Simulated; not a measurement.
Input, command and steps of a relaxation.

```yaml
crystal:
  lattice:
    - [-1.9653851079, 1.9653851079, 5.0255028353]
    - [1.9653851079, -1.9653851079, 5.0255028353]
    - [1.9653851079, 1.9653851079, -5.0255028353]
  atoms:
    - { symbol: "Y", position: [0.0, 0.0, 0.0] }
    - { symbol: Co, position: [0.75, 0.25, 0.5] }
    - { symbol: Co, position: [0.25, 0.75, 0.5] }
    - { symbol: Ge, position: [0.62888054, 0.62888054, 0.0] }
    - { symbol: Ge, position: [0.37111946, 0.37111946, 0.0] }
basis:
  ecutwfc: 420
kpoints:
  mp_grid: { grid: [12, 12, 12] }
hamiltonian:
  xc: pbe
scf:
  occupations: { method: gaussian, width: 0.1 }
output:
  forces: true
  stress: true
  eigenvalues: true
  write_density: true
  write_potential: true
  elf: true
  volumetric_format: npy
relax:
  adjacent_minimum: "off"
  f_tol: 0.005
  max_steps: 80
  cell: { stress_tol: 0.05 }
```

```bash
dft run input.yaml --threads 1 --pin off --max-ram 2560MiB --backend cpu --events-out ev --progress --plain --runs-dir out
```

All numbers below come from an electronic-structure code, DFT PBE, scalar-relativistic, plane waves, PAW.

Of 5 frames 5 are shown, positions in Å and forces in eV/Å; the SCF threshold varies from step to step. Steps run on the plane waves of an earlier cell, with a Pulay correction in the pressure. The basis is chosen afresh for the last frame, the zero of the energies, and at times for earlier ones too; energy and pressure step there, also at an unchanged geometry.

```xyz
5
Lattice="-1.9654 1.9654 5.0255 1.9654 -1.9654 5.0255 1.9654 1.9654 -5.0255" Properties=species:S:1:pos:R:3:forces:R:3 pbc="T T T" step=1 free_energy_over_end_meV_per_atom=4.16 pressure_GPa=3.40
Y     0.0000    0.0000    0.0000    0.0000    0.0000    0.0000
Co    0.0000    1.9654    2.5128    0.0000    0.0000    0.0000
Co    1.9654    0.0000    2.5128    0.0000    0.0000    0.0000
Ge    0.0000    0.0000    6.3209    0.0000    0.0000   -0.2927
Ge    0.0000    0.0000    3.7301    0.0000    0.0000    0.2927
5
Lattice="-1.9768 1.9768 5.0722 1.9768 -1.9768 5.0722 1.9768 1.9768 -5.0722" Properties=species:S:1:pos:R:3:forces:R:3 pbc="T T T" step=2 free_energy_over_end_meV_per_atom=0.59 pressure_GPa=0.44
Y     0.0000    0.0000    0.0000    0.0000    0.0000    0.0000
Co    0.0000    1.9768    2.5361    0.0000    0.0000    0.0000
Co    1.9768    0.0000    2.5361    0.0000    0.0000    0.0000
Ge    0.0000    0.0000    6.3808    0.0000    0.0000   -0.1904
Ge    0.0000    0.0000    3.7636    0.0000    0.0000    0.1904
5
Lattice="-1.9772 1.9772 5.0774 1.9772 -1.9772 5.0774 1.9772 1.9772 -5.0774" Properties=species:S:1:pos:R:3:forces:R:3 pbc="T T T" step=3 free_energy_over_end_meV_per_atom=0.19 pressure_GPa=0.05
Y     0.0000    0.0000    0.0000    0.0000    0.0000    0.0000
Co    0.0000    1.9772    2.5387    0.0000    0.0000    0.0000
Co    1.9772    0.0000    2.5387    0.0000    0.0000    0.0000
Ge    0.0000    0.0000    6.3797    0.0000    0.0000   -0.0590
Ge    0.0000    0.0000    3.7751    0.0000    0.0000    0.0590
5
Lattice="-1.9775 1.9775 5.0744 1.9775 -1.9775 5.0744 1.9775 1.9775 -5.0744" Properties=species:S:1:pos:R:3:forces:R:3 pbc="T T T" step=4 free_energy_over_end_meV_per_atom=0.15 pressure_GPa=0.00
Y     0.0000    0.0000    0.0000    0.0000    0.0000    0.0000
Co    0.0000    1.9775    2.5372    0.0000    0.0000    0.0000
Co    1.9775    0.0000    2.5372    0.0000    0.0000    0.0000
Ge    0.0000    0.0000    6.3723    0.0000    0.0000    0.0001
Ge    0.0000    0.0000    3.7764    0.0000    0.0000   -0.0001
5
Lattice="-1.9775 1.9775 5.0744 1.9775 -1.9775 5.0744 1.9775 1.9775 -5.0744" Properties=species:S:1:pos:R:3:forces:R:3 pbc="T T T" step=5 free_energy_over_end_meV_per_atom=0.00 pressure_GPa=0.01
Y     0.0000    0.0000    0.0000    0.0000    0.0000    0.0000
Co    0.0000    1.9775    2.5372    0.0000    0.0000    0.0000
Co    1.9775    0.0000    2.5372    0.0000    0.0000    0.0000
Ge    0.0000    0.0000    6.3723    0.0000    0.0000    0.0003
Ge    0.0000    0.0000    3.7764    0.0000    0.0000   -0.0003
```

It took 3.8 min on 1 thread of Intel(R) Xeon(R) Platinum 8488C (Sapphire Rapids) (shared host), peak memory 0.77 GiB.

Spin polarisation was left out, and a magnetic state may lie lower.